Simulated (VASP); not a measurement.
# TaC (Fm-3m) in VASP: further runs

The runs below take TaC through single point, relaxation of cell and atoms, with LDA.

Program: VASP 6.6.1. These are calculated values, not measurements. Logs are shortened: lines on timing, memory, paths and dates and some standing lists are left out, and cuts for length are marked.

**1. The cell of the first run**

The structure is cubic, space group Fm-3m (No. 225). Conventional cell: a = 4.414 Å, b = 4.414 Å, c = 4.414 Å, α = 90.00°, β = 90.00°, γ = 90.00°. Within 2.9 Å of Ta (site symmetry m-3m) lie 6 C at 2.21 Å. Within 2.9 Å of C (site symmetry m-3m) lie 6 Ta at 2.21 Å.

**2. Single point, LDA**

The input, INCAR:

```
PREC     = Accurate       # precision mode
ENCUT    = 600            # plane-wave cutoff, eV
EDIFF    = 1E-6           # SCF threshold, eV
ISMEAR   = -1             # smearing method
SIGMA    = 0.15           # smearing width, eV
LREAL    = False          # projectors in reciprocal space
LASPH    = True           # aspherical terms in the spheres
NELM     = 120            # most SCF steps
ALGO     = Normal         # electronic algorithm
ISIF     = 2              # what is computed and relaxed
LWAVE    = False          # write WAVECAR
LCHARG   = True           # write CHGCAR
LELF     = True           # ELF
LVHAR    = True         
NBANDS   = 14             # bands
GGA_COMPAT= False
```

The input, KPOINTS:

```
Automatic mesh
0
Gamma
  16 16 16
```

The input, POSCAR:

```
TaC
1.0
    0.0000000000      2.2072233140      2.2072233140
    2.2072233140      0.0000000000      2.2072233140
    2.2072233140      2.2072233140      0.0000000000
Ta C
1 1
Direct
    0.0000000000      0.0000000000      0.0000000000
    0.5000000000      0.5000000000      0.5000000000
```

Potentials or basis: VASP PAW LDA potentials, release 64 (Ta_pv, C).

Launch:

```bash
cat potpaw_LDA.64/Ta_pv/POTCAR potpaw_LDA.64/C/POTCAR > POTCAR
mpirun -np 1 vasp_std > vasp.out
```

OUTCAR:

```text
PREC = Accurate
   ENCUT = 600
   EDIFF = 1E-6
   ISMEAR = -1
   LREAL = False
   LASPH = True
   NELM = 120
   ISIF = 2

 ion  position               nearest neighbor table
   1  0.000  0.000  0.000-   2 2.21   2 2.21   2 2.21   2 2.21   2 2.21   2 2.21
   2  0.500  0.500  0.500-   1 2.21   1 2.21   1 2.21   1 2.21   1 2.21   1 2.21

  LATTYP: Found a face centered cubic cell.
 ALAT       =     4.4144466280

  Lattice vectors:

 A1 = (   0.0000000000,   2.2072233140,   2.2072233140)
 A2 = (   2.2072233140,   0.0000000000,   2.2072233140)
 A3 = (   2.2072233140,   2.2072233140,   0.0000000000)

Analysis of symmetry for initial positions (statically):
=====================================================================
 Subroutine PRICEL returns:
 Original cell was already a primitive cell.

 Routine SETGRP: Setting up the symmetry group for a
 face centered cubic supercell.

 Subroutine GETGRP returns: Found 48 space group operations
 (whereof 48 operations were pure point group operations)
 out of a pool of 48 trial point group operations.

The static configuration has the point symmetry O_h .

Analysis of symmetry for dynamics (positions and initial velocities):
=====================================================================
 Subroutine PRICEL returns:
 Original cell was already a primitive cell.

 Routine SETGRP: Setting up the symmetry group for a
 face centered cubic supercell.

 Subroutine GETGRP returns: Found 48 space group operations
 (whereof 48 operations were pure point group operations)
 out of a pool of 48 trial point group operations.

The dynamic configuration has the point symmetry O_h .

 Subroutine INISYM returns: Found 48 space group operations
 (whereof 48 operations are pure point group operations),
 and found     1 'primitive' translations

----------------------------------------------------------------------------------------

                                     Primitive cell

  volume of cell :      21.5065

  direct lattice vectors                    reciprocal lattice vectors
     0.000000000  2.207223314  2.207223314    -0.226528959  0.226528959  0.226528959
     2.207223314  0.000000000  2.207223314     0.226528959 -0.226528959  0.226528959
     2.207223314  2.207223314  0.000000000     0.226528959  0.226528959 -0.226528959

  length of vectors
     3.121485146  3.121485146  3.121485146     0.392359667  0.392359667  0.392359667

  position of ions in fractional coordinates (direct lattice)
     0.000000000  0.000000000  0.000000000
     0.500000000  0.500000000  0.500000000

  ion indices of the primitive-cell ions
   primitive index   ion index
                 1           1
                 2           2

----------------------------------------------------------------------------------------

 KPOINTS: Automatic mesh

Automatic generation of k-mesh.
 Grid dimensions read from file:
 generate k-points for:   16   16   16

 Generating k-lattice:

  Cartesian coordinates                     Fractional coordinates (reciprocal lattice)
    -0.014158060  0.014158060  0.014158060     0.062500000  0.000000000  0.000000000
     0.014158060 -0.014158060  0.014158060     0.000000000  0.062500000  0.000000000
     0.014158060  0.014158060 -0.014158060     0.000000000  0.000000000  0.062500000

  Length of vectors
     0.024522479  0.024522479  0.024522479

  Shift w.r.t. Gamma in fractional coordinates (k-lattice)
     0.000000000  0.000000000  0.000000000

 Subroutine IBZKPT returns following result:
 ===========================================

 Found    145 irreducible k-points:

 Following reciprocal coordinates:
            Coordinates               Weight
  0.000000  0.000000  0.000000      1.000000
  0.062500  0.000000  0.000000      8.000000
  0.125000  0.000000  0.000000      8.000000
  0.187500  0.000000  0.000000      8.000000
  0.250000  0.000000  0.000000      8.000000
  0.312500  0.000000  0.000000      8.000000
[... 16 lines left out ...]
 -0.125000  0.062500  0.000000     24.000000
 -0.062500  0.062500  0.000000     12.000000
 [... further k-points ...]
   k-points           NKPTS =    145   k-points in BZ     NKDIM =    145   number of bands    NBANDS=     14
   number of dos      NEDOS =    301   number of ions     NIONS =      2
   total plane-waves  NPLWV =  21952
   dimension x,y,z NGX =    28 NGY =   28 NGZ =   28
   dimension x,y,z NGXF=    56 NGYF=   56 NGZF=   56
   ions per type =               1   1
   NGX,Y,Z   is equivalent  to a cutoff of  14.91, 14.91, 14.91 a.u.
   NGXF,Y,Z  is equivalent  to a cutoff of  29.82, 29.82, 29.82 a.u.
 SYSTEM =  unknown system
   PREC   = accura    normal or accurate (medium, high low for compatibility)
   ISTART =      0    job   : 0-new  1-cont  2-samecut
   ICHARG =      2    charge: 1-file 2-atom 10-const
   ISPIN  =      1    spin polarized calculation?
   LNONCOLLINEAR =      F non collinear calculations
   LSORBIT =      F    spin-orbit coupling
   LASPH  =      T    aspherical Exc in radial PAW
   ENCUT  =  600.0 eV  44.10 Ry    6.64 a.u.   6.23  6.23  6.23*2*pi/ulx,y,z
   NELM   =    120;   NELMIN=  2; NELMDL= -5     # of ELM steps
   EDIFF  = 0.1E-05   stopping-criterion for ELM
   LREAL  =      F    real-space projection
   EDIFFG = 0.1E-04   stopping-criterion for IOM
   NSW    =      0    number of steps for IOM
   IBRION =     -1    ionic relax: 0-MD 1-quasi-New 2-CG
   NFREE  =      0    steps in history (QN), initial steepest desc. (CG)
   ISIF   =      2    stress and relaxation
   ISYM   =      2    0-nonsym 1-usesym 2-fastsym
   POTIM  = 0.5000    time-step for ionic-motion
   TEBEG  =    0.0;   TEEND  =   0.0 temperature during run
   PSTRESS=    0.0 pullay stress
   NELECT =      15.0000    total number of electrons
   NUPDOWN=      -1.0000    fix difference up-down
   EMIN   =  10.00;   EMAX   =-10.00  energy-range for DOS
   EFERMI =   0.00;   METHOD = LEGACY
   ISMEAR =    -1;   SIGMA  =   0.15  broadening in eV -4-tet -1-fermi 0-gaus
   EFERMI_NEDOS =   21; number of points for ismear=-14 and -15
   IALGO  =     38    algorithm
   IMIX   =      4    mixing-type and parameters
     AMIX     =   0.40;   BMIX     =  1.00
     AMIX_MAG =   1.60;   BMIX_MAG =  1.00
  volume/ion in A,a.u.               =      10.75        72.57
  Fermi-wavevector in a.u.,A,eV,Ry     =   1.451830  2.743560 28.678485  2.107809
  Thomas-Fermi vector in A             =   2.569282
   LORBIT       =      0    0 simple, 1 ext, 2 COOP (PROOUT), +10 PAW based schemes
   GGA     = CA    functional components
   LHFCALC =     F    Hartree Fock is set to
   AEXX    =    0.0000 exact exchange contribution
   IVDW    =     0    specifies the selected vdW correction
   LEPSILON=     F    determine dielectric tensor
   LRPA    =     F    only Hartree local field effects (RPA)
 non-spin polarized calculation
  energy-cutoff  :      600.00
  volume of cell :       21.51
 maximum number of plane-waves:       730
 NGX is ok and might be reduce to    28
   NGX = 13   NGY = 13   NGZ = 13

 number of electron      14.9999999 magnetization

 Free energy of the ion-electron system (eV)
  ---------------------------------------------------
  ext. energy  EPLUGINS =         0.00000000
  ---------------------------------------------------
  free energy    TOTEN  =       -24.31343201 eV

  energy without entropy =      -24.26969088  energy(sigma->0) =      -24.29156145

 E-fermi :   8.5818     XC(G=0): -13.5208

 val. band max:        8.5672570483   @ k =   0.1250   0.0625   0.0000
 cond. band min:       8.6339644550   @ k =  -0.1250   0.0625   0.0000
 fundamental gap:      0.0667074067
 Fermi energy:         8.5817856946

 k-point     1 :       0.0000    0.0000    0.0000
  band No.  band energies     occupation
      1     -26.1824      2.00000
      2     -26.1824      2.00000
      3     -26.1824      2.00000
      4      -6.2243      2.00000
      5       7.1699      1.99984
      6       7.1699      1.99984
      7       7.1699      1.99984
      8       8.1408      1.89957
      9       8.1408      1.89957
     10       8.1408      1.89957
     11       9.2461      0.02358
     12       9.2461      0.02358
     13      15.6722      0.00000
     14      18.7390      0.00000

 k-point     2 :       0.0625    0.0000    0.0000
  band No.  band energies     occupation
      1     -26.2154      2.00000
      2     -26.1856      2.00000
      3     -26.1856      2.00000
      4      -6.1077      2.00000
      5       6.5897      2.00000
      6       6.9409      1.99996
      7       6.9409      1.99996
      8       7.7149      1.99384
      9       7.7149      1.99384
     10       8.4946      1.28261
     11      10.1281      0.00007
     12      10.1281      0.00007
     13      15.8768      0.00000
     14      19.0302      0.00000

 k-point     3 :       0.1250    0.0000    0.0000
  band No.  band energies     occupation
      1     -26.3082      2.00000
      2     -26.1949      2.00000
      3     -26.1949      2.00000
      4      -5.7677      2.00000
      5       5.5671      2.00000
      6       6.0689      2.00000
      7       6.0689      2.00000
      8       7.8651      1.98331
      9       7.8651      1.98331
     10       8.9250      0.18418
     11      11.5201      0.00000
     12      11.5201      0.00000
     13      16.4125      0.00000
     14      19.8386      0.00000
[... 324 lines left out ...]
 k-point    23 :      -0.1250    0.0625    0.0000
  band No.  band energies     occupation
      1     -26.3620      2.00000
      2     -26.2257      2.00000
      3     -26.1910      2.00000
      4      -5.5162      2.00000
      5       5.0460      2.00000
      6       5.4768      2.00000
      7       5.6461      2.00000
      8       7.6636      1.99562
      9       8.6340      0.82780
     10       9.3309      0.01346
     11      11.3029      0.00000
     12      12.8803      0.00000
     13      16.8102      0.00000
     14      20.4070      0.00000

 k-point    24 :      -0.0625    0.0625    0.0000
  band No.  band energies     occupation
      1     -26.2608      2.00000
      2     -26.2044      2.00000
      3     -26.1848      2.00000
      4      -5.9179      2.00000
      5       6.0953      2.00000
      6       6.2548      2.00000
      7       6.4159      2.00000
      8       7.3437      1.99948
      9       8.2988      1.73680
     10       8.9271      0.18185
     11      10.2781      0.00002
     12      11.4271      0.00000
     13      16.2056      0.00000
     14      19.4934      0.00000

 [... further k-points ...]
[... 5 lines left out ...]
  --------------------------------------------------------------------------------------
  -------------------------------------------------------------------------------------
  Total        0.2344416      0.2344416      0.2344416      0.0000000     -0.0000000      0.0000000
  in kB       17.4653164     17.4653164     17.4653164      0.0000000     -0.0000000      0.0000000
  external PRESSURE =      17.4653164 kB  Pullay stress =       0.0000000 kB

 VOLUME and BASIS-vectors are now :
 -----------------------------------------------------------------------------
  energy-cutoff  :      600.00
  volume of cell :       21.51
      direct lattice vectors                 reciprocal lattice vectors
     0.000000000  2.207223314  2.207223314    -0.226528959  0.226528959  0.226528959
     2.207223314  0.000000000  2.207223314     0.226528959 -0.226528959  0.226528959
     2.207223314  2.207223314  0.000000000     0.226528959  0.226528959 -0.226528959

 POSITION                                       TOTAL-FORCE (eV/Angst)
 -----------------------------------------------------------------------------------
      0.00000      0.00000      0.00000        -0.000000      0.000000     -0.000000
      2.20722      2.20722      2.20722         0.000000     -0.000000      0.000000
 -----------------------------------------------------------------------------------
    total drift:                                0.000000      0.000000      0.000000

  FREE ENERGIE OF THE ION-ELECTRON SYSTEM (eV)
  ---------------------------------------------------
  free  energy   TOTEN  =       -24.3134320076 eV

  energy  without entropy=      -24.2696908834  energy(sigma->0) =      -24.29156145
```

Run time: 3.3 min. Hardware: 1 thread of Intel Xeon 8259CL, shared host; peak memory 0.16 GiB.

Results:

```yaml
Free_energy: -24.3134 eV
Pressure: 1.7 GPa
Band_gap_on_the_k_mesh: zero (an odd number of electrons rules out a gap without spin polarisation)
```

Caveat: spin-orbit coupling is left out, which moves the levels of the heavy elements; an odd number of electrons without spin polarisation forces a metal; a magnetic or distorted state may lie lower.

**3. Single point, LDA**

This run uses another cell than the first one, of 10.61 Å³/atom.

The input, INCAR:

```
SYSTEM = TaC
  ALGO = Normal
  EDIFF = 1E-6
  ENCUT = 600
  GGA = CA
  GGA_COMPAT = .False.
  ISIF = 2
  ISMEAR = -1
  LASPH = .True.
  LCHARG = .False.
  LREAL = .False.
  LWAVE = .False.
  NBANDS = 14
  NELM = 120
  PREC = Accurate
  SIGMA = 0.15
```

The input, KPOINTS:

```
k-points
0
Gamma
  16 16 16
  0 0 0
```

The input, POSCAR:

```
TaC
1.0
    0.0000000000      2.1972609237      2.1972609237
    2.1972609237      0.0000000000      2.1972609237
    2.1972609237      2.1972609237      0.0000000000
Ta C
1 1
Direct
    0.0000000000      0.0000000000      0.0000000000
    0.5000000000      0.5000000000      0.5000000000
```

Potentials or basis: VASP PAW LDA potentials, release 64 (Ta_pv, C).

Launch:

```bash
cat potpaw_LDA.64/Ta_pv/POTCAR potpaw_LDA.64/C/POTCAR > POTCAR
mpirun -np 1 vasp_std > vasp.out
```

Run time: 3.4 min. Hardware: 1 thread of Intel Xeon 8259CL, shared host; peak memory 0.16 GiB.

It converged, with:

* Free energy: -24.3053 eV
* Pressure: 6.8 GPa
* Band gap on the k mesh: zero (an odd number of electrons rules out a gap without spin polarisation)

Levels at points of the mesh, in eV from the Fermi level:
| k point | band 5 | band 6 | band 7 | band 8 | band 9 | band 10 | band 11 | band 12 |
| --- | --- | --- | --- | --- | --- | --- | --- | --- |
| (0.00, 0.00, 0.00) | -1.44 | -1.44 | -1.44 | -0.45 | -0.45 | -0.45 | 0.68 | 0.68 |
| (0.50, 0.00, 0.00) | -8.96 | -5.69 | -5.69 | 2.86 | 2.86 | 3.91 | 5.68 | 10.45 |
| (0.50, 0.50, 0.00) | -4.80 | -4.50 | -1.69 | -1.69 | 2.76 | 4.32 | 4.32 | 7.38 |

Caveat: the cell stands under pressure; spin-orbit coupling is left out, which moves the levels of the heavy elements; an odd number of electrons without spin polarisation forces a metal; a magnetic or distorted state may lie lower.

**4. Single point, LDA (10.97 Å³/atom)**

This run uses another cell than the first one, of 10.97 Å³/atom.

The input, INCAR:

```
SYSTEM = TaC
PREC = Accurate
ENCUT = 600
EDIFF = 1E-6
ISMEAR = -1
SIGMA = 0.15
LREAL = .FALSE.
LASPH = .TRUE.
NELM = 120
ALGO = Normal
ISIF = 2
LWAVE = .FALSE.
LCHARG = .FALSE.
GGA = CA
NBANDS = 14
GGA_COMPAT = .FALSE.
```

The input, KPOINTS:

```
Automatic mesh
0
G
  16 16 16
  0 0 0
```

The input, POSCAR:

```
TaC
1.0
    0.0000000000      2.2218411129      2.2218411129
    2.2218411129      0.0000000000      2.2218411129
    2.2218411129      2.2218411129      0.0000000000
Ta C
1 1
Direct
    0.0000000000      0.0000000000      0.0000000000
    0.5000000000      0.5000000000      0.5000000000
```

Launch:

```bash
cat potpaw_LDA.64/Ta_pv/POTCAR potpaw_LDA.64/C/POTCAR > POTCAR
mpirun -np 1 vasp_std > vasp.out
```

Wall time 2.9 min (1 thread of Intel Xeon 8259CL, shared host); peak memory 0.16 GiB.

Results (log left out):

```
Free energy            : -24.3092 eV
Pressure               : -5.2 GPa
Band gap on the k mesh : zero (an odd number of electrons rules out a gap without spin polarisation)
```

Levels at points of the mesh, in eV from the Fermi level:
| k point | band 6 | band 7 | band 8 | band 9 | band 10 | band 11 |
| --- | --- | --- | --- | --- | --- | --- |
| (0.00, 0.00, 0.00) | -1.37 | -1.37 | -0.43 | -0.43 | -0.43 | 0.64 |
| (0.50, 0.00, 0.00) | -5.50 | -5.50 | 2.71 | 2.71 | 3.72 | 5.56 |
| (0.50, 0.50, 0.00) | -4.49 | -1.69 | -1.69 | 2.62 | 4.10 | 4.10 |

Caveat: the cell stands under tension; spin-orbit coupling is left out, which moves the levels of the heavy elements; an odd number of electrons without spin polarisation forces a metal; a magnetic or distorted state may lie lower.

[end of part 1 of 2]

The gap in the log of VASP goes by the Fermi energy; the results here count the filled bands.